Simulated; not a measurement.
A crystal relaxed with r2SCAN has space group C2/m (No. 12) and a = 7.167 Å, b = 3.825 Å, c = 7.397 Å, β = 107.0°.

| atom | site | x | y | z |
| --- | --- | --- | --- | --- |
| Xx | 4i | 0.7969 | 0.0000 | 0.7534 |
| C | 4i | 0.5793 | 0.5000 | 0.5641 |
| C | 4i | 0.9519 | 0.5000 | 0.0582 |

r2SCAN gives an indirect gap of 2.62 eV, from k = (3/8, 3/8, -1/4) to L₂; the least direct gap is 3.11 eV at L₂. The HSE06 gap is indirect, 3.59 eV (k = (0.365, 3/8, -1/4) to L₂), below the direct gap of 4.14 eV at L₂. Meshes: r2SCAN 8×8×4, HSE06 4×4×2. r2SCAN's ε∞ is 3.9, 3.3 and 3.8 along x, y and z.

Q: Which element is Xx?
A. Mg
B. Be
C. Ba
D. Ca

A: D. Xx is Ca: CaC2 (C2/m) from a database structure. Around Ca lie 9 C at 2.56–2.92 Å; around C lie 1 C at 1.25 Å and 4 Ca at 2.60–2.78 Å; around C lie 1 C at 1.25 Å and 5 Ca at 2.56–2.92 Å.

The values are computed, spin-unpolarised, and not measurements.

Where an edge lies off the special points, it is a point of the mesh or the k point where a search put PBE's edge or least direct gap, reused for the other functionals, whose own edges may lie a little apart.

Coordinates of k points refer to the reciprocal vectors of the primitive cell of the runs.

The meshes of the hybrids are coarse, so their gaps aren't converged to the digits shown.

Time and hardware: 8 timed runs behind this (inputs of 6 atoms) needed 4.8 s to 2.5 min of wall time each (median 30 s), on 4 threads of Intel Xeon Platinum 8259CL (Skylake/Cascade Lake). For example: PBE band structure, 6.8 s; r2SCAN single point, 8.9 s; PBE relaxation, 19 s; r2SCAN relaxation, 41 s; HSE06 single point, 66 s. Each time covers all that its run computed. The hosts were shared, and the program was a development build.
